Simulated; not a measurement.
# Zr2Au (I4/mmm): electronic heat capacity and spin susceptibility from the density of states

All numbers below come from DFT PBEsol, scalar-relativistic, plane waves, PAW.

Settings: cutoff 420 eV, Γ-centred mesh 18×18×18 on the computed 3-atom cell, Gaussian smearing of 0.10 eV; no spin polarisation.

Relaxed cell: I4/mmm, a = 3.266 Å, b = 3.266 Å, c = 11.532 Å, α = 90.00°, β = 90.00°, γ = 90.00°, 3 atoms in the primitive cell. Whether it is the stable form of this composition wasn't checked.

The density of states at the Fermi level is 1.428 states/eV in the cell of 3 atoms (1 formula unit; both spins, tetrahedra on a 27×27×27 mesh). Averaged over bins of 0.1 eV the density runs from 1.0 to 2.6 states/eV within 0.2 eV of the Fermi level, so the figure hangs on the exact place of that level.

Problem. What Sommerfeld coefficient and Pauli susceptibility does this give?

Solution. Per formula unit N(E_F) = 1.428 states/eV. γ = (π²/3) k_B² N(E_F) N_A = 2.357 mJ/(mol K²) per state/eV, so γ = 3.4 mJ/(mol K²), a mole of formula units. χ_P = μ_B² N(E_F) N_A = 3.23×10⁻⁵ emu/mol per state/eV gives 4.6×10⁻⁵ emu/mol. This is the bare band result: a measured γ of the same phase is as a rule larger by a factor 1 + λ from phonons and spin fluctuations, the spin part of χ is larger by the Stoner factor, and a measured χ also holds orbital and core terms. N(E_F) at one energy is sensitive to the mesh where the density of states has sharp peaks.

Spin-orbit coupling is left out, which matters for the bands of heavy elements.

Cost: 1 run of about 3 core-minutes, on Arm Neoverse V1 (shared hosts).